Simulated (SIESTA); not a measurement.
ZrO2:

```
CELL_PARAMETERS angstrom
5.14870 0.00000 0.00000
0.00000 5.20230 0.00000
-0.84776 0.00000 5.25516
ATOMIC_POSITIONS crystal
Zr 0.27620 0.46030 0.70900
Zr 0.72380 0.96030 0.79100
Zr 0.72380 0.53970 0.29100
Zr 0.27620 0.03970 0.20900
O 0.06940 0.16850 0.84630
O 0.93060 0.66850 0.65370
O 0.93060 0.83150 0.15370
O 0.06940 0.33150 0.34630
O 0.44900 0.74410 0.97920
O 0.55100 0.24410 0.52080
O 0.55100 0.25590 0.02080
O 0.44900 0.75590 0.47920
```

Base run:

| Property | Result |
| --- | --- |
| Program | SIESTA 5.4.2 |
| Functional | PW91 |
| Potentials or basis | PseudoDojo 0.4 standard (PBE files) |
| Basis | DZP (energy shift 0.003 Ry; two zetas on semicore shells) |
| Grid cutoff | 800 Ry |
| Energy shift | 0.003 Ry |
| k mesh | 4 × 4 × 4 |
| Occupations | fermi-dirac, width 0.05 eV |
| Spin | no spin polarisation |

Its results: band gap on the k mesh 3.46 eV, indirect (least direct gap 3.54 eV); pressure 10.0 GPa; largest force 0.344 eV/Å.

Problem. After a change of settings the same cell gave: band gap on the k mesh 3.51 eV, indirect (least direct gap 3.59 eV); pressure 17.6 GPa; largest force 0.369 eV/Å. Which change was it?
A. functional from PW91 to PBE
B. functional from PW91 to LDA; potentials or basis from PseudoDojo 0.4 standard (PBE files) to PseudoDojo 0.4 standard (LDA files)
C. functional from PW91 to WC; potentials or basis from PseudoDojo 0.4 standard (PBE files) to PseudoDojo 0.4 standard (PBEsol files)
D. functional from PW91 to BLYP

Solution. D.

BLYP binds less tightly than PW91, so the same cell stands under more pressure.

Caveats: the potentials were made for another functional, which shifts forces and pressure; the basis of atomic orbitals isn't converged, which shifts pressures, moduli and gaps.

Cost: 9 timed runs behind this (inputs of 12 atoms) took 2.8 to 3.5 min of wall time each (median 3.2 min), on one thread of Intel Xeon 6975P-C (Granite Rapids). For example: WC single point, 2.8 min; LDA single point, 2.9 min; PBEsol single point, 3 min; BLYP single point, 3.2 min; PW91 single point, 3.5 min; PBE single point, 3.5 min. The times give a sense of scale, and aren't a controlled comparison. The hosts were shared with other jobs, which can slow a run.
